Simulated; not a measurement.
# MgSe: how the free axis answers a strain

MgSe, P6_3mc, a = 4.256 Å, c = 6.865 Å. This isn't the usual stable structure of the compound. The program: PBE, PAW, 420 eV, Γ-centred 6×6×4 mesh on 4 atoms, Gaussian smearing 0.02 eV; no spin polarisation. Series: biaxial strain in the a-b plane, c and atoms relaxed; x is the strain in per cent. y is the change of c in per cent of 6.865 Å.

```
x (%) y (%)
 -6.0      ?
 -4.0   3.48
 -2.0   1.82
  0.0   0.00
  2.0  -1.87
  4.0  -4.02
  6.0  -6.77
```

Question: Fit y = c1 x + c2 x² to the other rows, say what c1 measures, and predict the missing y.

Answer: Least squares on the rows shown. y = −0.9547 x − 0.02518 x². With no stress along c, c1 = −2C13/C33 = -0.955. With a term in x³ added, the coefficient of x becomes -0.8860, 7 % less, which shows how far this figure hangs on the form. At x = -6.0 the fit asked for gives 4.82 %. The run gave 5.09 %, so the fit is 0.27 % too low, 2.3 % of the span of the series, against an rms of 0.13 % on the fitted rows. The row lies outside the fitted range. With a term in x³ added, a fit to the same known rows predicts 5.50 %, which misses by about as much or more on the other side: the known rows don't fix the higher terms.

Cost: 14 of the runs behind this (inputs of 4 atoms) took 4.7 to 40 s of wall time each (median 18 s), on one thread of Arm Neoverse V2 or Intel Xeon Platinum 8375C (Ice Lake). The hosts were shared with other jobs. The program was a development build.
